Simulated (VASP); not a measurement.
Input of a VASP 6.6.1 run:

INCAR

```
SYSTEM = Li2Se
PREC = Accurate
ENCUT = 600
EDIFF = 1E-6
ISMEAR = -1
SIGMA = 0.05
LREAL = .False.
LASPH = .True.
NELM = 80
ALGO = Normal
ISIF = 3
LWAVE = .False.
LCHARG = .False.
GGA = CX
LUSE_VDW = .True.
AGGAC = 0.0
IBRION = 2
NSW = 40
EDIFFG = -0.005
```

KPOINTS

```
Automatic mesh
0
Gamma
  8 8 8
  0 0 0
```

The input POSCAR:

```
Li2Se
1.0
    0.0000000000      3.0025000000      3.0025000000
    3.0025000000      0.0000000000      3.0025000000
    3.0025000000      3.0025000000      0.0000000000
Se Li
1 2
Direct
    0.0000000000      0.0000000000      0.0000000000
    0.7500000000      0.7500000000      0.7500000000
    0.2500000000      0.2500000000      0.2500000000
```

Potentials or basis: VASP PAW PBE potentials, release 64 (Se, Li_sv).

The run is started by

```sh
$ cat potpaw_PBE.64/Se/POTCAR potpaw_PBE.64/Li_sv/POTCAR > POTCAR
$ mpirun -np 1 vasp_std > vasp.out
```

Task: Estimate the relaxed volume.

Result: 17.94 Å³/atom.

Task: What does it give for the relaxed cell?

Result: a = 4.238 Å, b = 4.238 Å, c = 4.238 Å, α = 60.00°, β = 60.00°, γ = 60.00°.

Task: What does it give for the band gap on the k mesh?

Result: 2.93 eV, indirect (least direct gap 3.41 eV).

The path:
| step | energy change (eV) | largest force (eV/Å) | pressure (GPa) | volume (Å³) |
| --- | --- | --- | --- | --- |
| 1 | 0.0000 | 0.0000 | -0.19 | 54.14 |
| 2 | -0.0001 | 0.0000 | -0.08 | 53.97 |
| 3 | -0.0002 | 0.0000 | -0.05 | 53.89 |
| 4 | -0.0002 | 0.0000 | 0.07 | 53.74 |
| 5 | -0.0002 | 0.0000 | 0.00 | 53.82 |

Caveat: the cutoff is under 1.25 times the usual one of these potentials, so pressure, stress and relaxed cells hold a basis-set (Pulay) error; the PAW data sets were made with another functional, which shifts forces and pressure a little. A k mesh can miss the band edges.

The vdW-DF-cx cell relaxation behind this (3 atoms in its input) took 2.2 min on one MPI rank of AMD EPYC 9R45 (Zen 5). The host was shared with other jobs.
